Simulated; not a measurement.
# Varying the input for Be

All trials start from this input:

```yaml
crystal:
  lattice:
    - [2.2647826536, 0.0, 0.0]
    - [-1.1323913268, 1.9613593121, 0.0]
    - [0.0, 0.0, 3.57410246]
  atoms:
    - { symbol: Be, position: [0.33333333, 0.66666667, 0.75] }
    - { symbol: Be, position: [0.66666667, 0.33333333, 0.25] }
basis:
  ecutwfc: 420
kpoints:
  mp_grid: { grid: [12, 12, 6] }
hamiltonian:
  xc: pbe
scf:
  occupations: { method: gaussian, width: 0.1 }
output:
  forces: true
  stress: true
  eigenvalues: true
```

Command:

```bash
dft run input.yaml --threads 1 --pin off --max-ram 1331MiB --backend cpu --events-out ev --progress --plain --runs-dir out
```

The run converges in 6 SCF iterations on 76 irreducible k-points: pressure -0.55 GPa, no gap.

The inputs are trials, many of them unsound on purpose. Their numbers show the effect of the settings and aren't properties of the material. Each trial's input is given as a difference from the reference's; energies are extrapolated to zero smearing where there is one, and pressure is positive in compression. Charged cells sit in a uniform background, and their pressures hang on that convention.

Problem. Trial 1:

```diff
 crystal:
+  symmetry: { detect: true }
 basis:
-  ecutwfc: 420
+  ecutwfc: 500
 kpoints:
-  mp_grid: { grid: [12, 12, 6] }
+  mp_grid: { grid: [6, 6, 4] }
 hamiltonian:
-  xc: pbe
+  xc: r2scan
```

What does the program give?

Solution. The run converges in 6 SCF iterations on 21 irreducible k-points: pressure -0.06 GPa, no gap.

Problem. Trial 2 (volume scaled):

```diff
 crystal:
   lattice:
-    - [2.2647826536, 0.0, 0.0]
-    - [-1.1323913268, 1.9613593121, 0.0]
-    - [0.0, 0.0, 3.57410246]
+    - [2.2945858431, 0.0, 0.0]
+    - [-1.1472929216, 1.9871696313, 0.0]
+    - [0.0, 0.0, 3.6211355176]
 scf:
-  occupations: { method: gaussian, width: 0.1 }
+  occupations: { method: fermi_dirac, width: "300 K" }
```

What happens?

Solution. The run converges in 6 SCF iterations on 76 irreducible k-points: energy 5.75 meV per atom above the reference, pressure -5.03 GPa, no gap.

Problem. Trial 3:

```diff
 crystal:
+  symmetry: { detect: false }
 basis:
-  ecutwfc: 420
+  ecutwfc: "8 Ha"
 scf:
-  occupations: { method: gaussian, width: 0.1 }
+  occupations: { method: gaussian }
+  convergence: { dr2_threshold: "1e-8 eV" }
+  self_checks: high
```

How does this run end?

Solution. The run converges in 6 SCF iterations on 436 irreducible k-points: energy 55.5 meV per atom above the reference, pressure -0.23 GPa (unreliable at so low a cutoff), no gap. It warns that the cutoff lies under the recommended one, 420 eV for these potentials; that the SCF threshold is loose for the stress.

Problem. Trial 4 (volume scaled):

```diff
 crystal:
   lattice:
-    - [2.2647826536, 0.0, 0.0]
-    - [-1.1323913268, 1.9613593121, 0.0]
-    - [0.0, 0.0, 3.57410246]
+    - [2.4066906942, 0.0, 0.0]
+    - [-1.2033453471, 2.0842552802, 0.0]
+    - [0.0, 0.0, 3.7980506063]
+total_charge: -0.1
```

What does the program give?

Solution. The run converges in 6 SCF iterations on 76 irreducible k-points: pressure -21.54 GPa (with the neutralising background of the charged cell), no gap.

Problem. Trial 5:

```diff
 basis:
-  ecutwfc: 420
+  ecutwfc: 380
 hamiltonian:
+  dispersion: d4
+magnetization:
+  spin_polarized: true
+  initial_magnetization: 3.0
```

What happens?

Solution. The run converges in 16 SCF iterations on 76 irreducible k-points: pressure -2.80 GPa, no gap, cell moment 0.00 μB. It warns that the cutoff lies under the recommended one, 420 eV for these potentials; that the starting moments were lost.

Problem. Trial 6:

```diff
 basis:
-  ecutwfc: 420
+  ecutwfc: 320
 hamiltonian:
-  xc: pbe
+  xc: pbesol
+  dispersion: rvv10
 scf:
+  max_iter: 30
+  convergence: { dr2_threshold: "1e-9 eV" }
 output:
+  dos: { projected: true }
```

What does the program give?

Solution. The program refuses the input:

```text
Error: inconsistent input (hamiltonian.dispersion, hamiltonian.xc): `dispersion: rvv10` has no transferable b for PBE exchange — Sabatini et al. (2013) fitted b=6.3 to rPW86, and the PBE refits of Peng & Perdew (2017) are task-dependent (b=6.6 S22 / b=10.0 layered). Use `xc: {exchange: rpw86 …
```

Next try, with these keys changed back:

```diff
 hamiltonian:
-  dispersion: rvv10
```

The run converges in 6 SCF iterations on 76 irreducible k-points: pressure -1.62 GPa, no gap. It warns that the cutoff lies under the recommended one, 420 eV for these potentials; that the SCF threshold is loose for the stress.

Problem. Trial 7 (volume scaled):

```diff
 crystal:
   lattice:
-    - [2.2647826536, 0.0, 0.0]
-    - [-1.1323913268, 1.9613593121, 0.0]
-    - [0.0, 0.0, 3.57410246]
+    - [2.4331399625, 0.0, 0.0]
+    - [-1.2165699813, 2.1071610185, 0.0]
+    - [0.0, 0.0, 3.8397907683]
-basis:
-  ecutwfc: 420
+basis: {}
 kpoints:
-  mp_grid: { grid: [12, 12, 6] }
+  mp_grid: { grid: [2, 4, 7], shift: [0.64, 0.05, 0.59] }
 scf:
-  occupations: { method: gaussian, width: 0.1 }
+  occupations: { method: fermi_dirac, width: "0.01 Ry" }
+  n_extra_bands: 1
+  mixing: { beta: 0.2, preconditioner: kerker_dos }
+  initial_density: { chi_scale: 0, normalization: atom }
+  convergence: { dr2_threshold: "1e-2 eV" }
+  max_iter: 67
```

How does this run end?

Solution. The run converges in 4 SCF iterations on 56 irreducible k-points: energy 115 meV per atom above the reference, pressure -17.95 GPa, largest force 0.100 eV/Å. It warns that the SCF threshold is loose for the forces; that the SCF threshold is loose for the stress; that the mesh lowers the symmetry.

Problem. Trial 8 (atoms moved):

```diff
 crystal:
   atoms:
-    - { symbol: Be, position: [0.33333333, 0.66666667, 0.75] }
-    - { symbol: Be, position: [0.66666667, 0.33333333, 0.25] }
+    - { symbol: Be, position: [0.4034375131, 0.7119281532, 0.7289647717] }
+    - { symbol: Be, position: [0.4818909663, 0.4451996502, 0.2381964583] }
 kpoints:
-  mp_grid: { grid: [12, 12, 6] }
+  mp_grid: { kspacing: 0.41 }
 scf:
-  occupations: { method: gaussian, width: 0.1 }
+  occupations: { method: fermi_dirac, width: "300 K" }
```

What does the program give?

Solution. The run converges in 6 SCF iterations on 162 irreducible k-points: energy 394 meV per atom above the reference, pressure 8.35 GPa, largest force 2.378 eV/Å, no gap.

Wall-clock times with 2 atoms in the input, where recorded: PBE single point (6 runs), 1.2 to 7.1 s each; PBEsol single point, 1.6 s; r2SCAN single point, 1.7 s; PBE+D4 single point, 6 s. They ran on one thread (processor not recorded). This isn't a like-for-like benchmark. The program was a development build.
